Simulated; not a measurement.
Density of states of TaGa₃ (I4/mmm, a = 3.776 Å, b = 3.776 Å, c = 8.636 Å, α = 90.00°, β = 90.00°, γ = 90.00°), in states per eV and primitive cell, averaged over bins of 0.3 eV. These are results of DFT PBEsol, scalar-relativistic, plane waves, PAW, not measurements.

Settings: cutoff 420 eV, Γ-centred mesh 16×16×16 on the computed 4-atom cell, Gaussian smearing of 0.10 eV; no spin polarisation.

The cell is relaxed at this level. The states (both spins) are summed by tetrahedra on a 24×24×24 mesh at the self-consistent density. Energies are bin centres; the table starts no lower than −8 eV and ends at 6 eV, or lower where the solved bands end.

It is a metal at this level.

```tsv
E − E_F (eV)	total	Ta 5d	Ga 4p	Ga 4s	Ta 6s
-7.90	0.76	0.11	0.32	0.30	0.01
-7.60	0.79	0.12	0.33	0.30	0.02
-7.30	0.84	0.13	0.35	0.30	0.03
-7.00	0.88	0.14	0.36	0.31	0.03
-6.70	1.08	0.16	0.42	0.42	0.04
-6.40	1.38	0.23	0.48	0.58	0.04
-6.10	1.18	0.23	0.41	0.47	0.03
-5.80	1.05	0.23	0.36	0.40	0.03
-5.50	1.01	0.23	0.38	0.34	0.03
-5.20	0.91	0.20	0.36	0.29	0.03
-4.90	1.00	0.21	0.43	0.30	0.03
-4.60	1.34	0.29	0.67	0.30	0.05
-4.30	1.61	0.41	0.86	0.25	0.06
-4.00	1.35	0.38	0.67	0.22	0.04
-3.70	1.44	0.41	0.75	0.20	0.03
-3.40	1.43	0.45	0.74	0.18	0.03
-3.10	2.20	0.70	1.22	0.19	0.03
-2.80	3.05	1.24	1.54	0.18	0.02
-2.50	2.84	1.25	1.35	0.16	0.02
-2.20	2.43	1.10	1.12	0.13	0.01
-1.90	2.47	1.24	1.06	0.10	0.02
-1.60	2.15	1.26	0.74	0.08	0.02
-1.30	1.29	0.78	0.42	0.05	0.01
-1.00	1.04	0.67	0.31	0.03	0.00
-0.70	0.90	0.62	0.23	0.02	0.00
-0.40	0.74	0.55	0.16	0.01	0.00
-0.10	0.67	0.50	0.11	0.03	0.01
0.20	1.11	0.57	0.29	0.16	0.05
0.50	2.44	1.02	0.73	0.49	0.12
0.80	2.09	0.94	0.61	0.35	0.12
1.10	2.32	1.25	0.63	0.26	0.11
1.40	3.11	1.85	0.70	0.29	0.18
1.70	3.31	1.58	0.97	0.52	0.12
2.00	2.65	1.05	0.86	0.51	0.10
2.30	2.07	0.76	0.63	0.48	0.09
2.60	1.92	0.69	0.57	0.46	0.08
2.90	2.05	0.75	0.62	0.46	0.10
3.20	2.40	0.87	0.77	0.52	0.09
3.50	2.06	0.74	0.64	0.44	0.10
3.80	1.88	0.57	0.63	0.37	0.12
4.10	1.65	0.44	0.63	0.27	0.14
4.40	1.91	0.49	0.84	0.24	0.14
4.70	2.38	0.51	1.15	0.29	0.13
5.00	1.97	0.40	0.96	0.26	0.09
5.30	2.30	0.41	1.19	0.29	0.10
5.60	1.83	0.29	0.97	0.21	0.08
```

The columns after the total are the main Löwdin projections on the occupied valence shells of the potentials; 2 others are left out. The rest of the total lies in those, in shells that are empty in the free atom, which aren't projected, and between the atoms.

Spin-orbit coupling is left out, which matters for the bands of heavy elements.

Cost: 1 run of about 2.9 core-minutes, on Arm Neoverse V2 (shared hosts).